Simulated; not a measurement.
A plane-wave DFT run (scalar-relativistic PAW potentials unless the input names others): input and command.

```yaml
crystal:
  lattice:
    - [1.8688682202, 1.07899157, 6.1916036754]
    - [-1.8688682202, 1.07899157, 6.1916036754]
    - [0.0, -2.1579831401, 6.1916036754]
  atoms:
    - { symbol: "Y", position: [0.2417982134, 0.2417982134, 0.2417982134] }
    - { symbol: "Y", position: [0.7582017866, 0.7582017866, 0.7582017866] }
    - { symbol: O, position: [0.121202505, 0.121202505, 0.121202505] }
    - { symbol: O, position: [0.878797495, 0.878797495, 0.878797495] }
    - { symbol: F, position: [0.3695836366, 0.3695836366, 0.3695836366] }
    - { symbol: F, position: [0.6304163634, 0.6304163634, 0.6304163634] }
basis:
  ecutwfc: 420
kpoints:
  mp_grid: { grid: [6, 6, 6] }
hamiltonian:
  xc: lda
  hubbard: { sites: [{ species: "Y", l: f, u_eff: 30.0 }] }
scf:
  occupations: { method: gaussian, width: 0.02 }
  max_iter: 80
output:
  forces: true
  eigenvalues: true
  stress: true
```

```bash
dft run input.yaml --threads 1 --pin off --max-ram 2560MiB --backend cpu --events-out ev --progress --plain --runs-dir out
```

Problem. What is wrong with this input?

Solution. The program refuses it, because of a U on a shell that isn't there (hamiltonian.hubbard: not typed → {"sites": [{"species": "Y", "l": "f", "u_eff": 30.0}]}). Without that key it is accepted.

Abridged log:
```
Error: inconsistent input (hamiltonian.hubbard.sites[].l, hamiltonian.hubbard.sites[].shell): the file of Y doesn't list 4f, and it can't be added: PBE doesn't bind the shell 4f of the free atom, whose level lies at +0.99 eV. Type an atom or ion with it (hamiltonian.pseudopotentials.projection_atoms), take another file or name another shell
```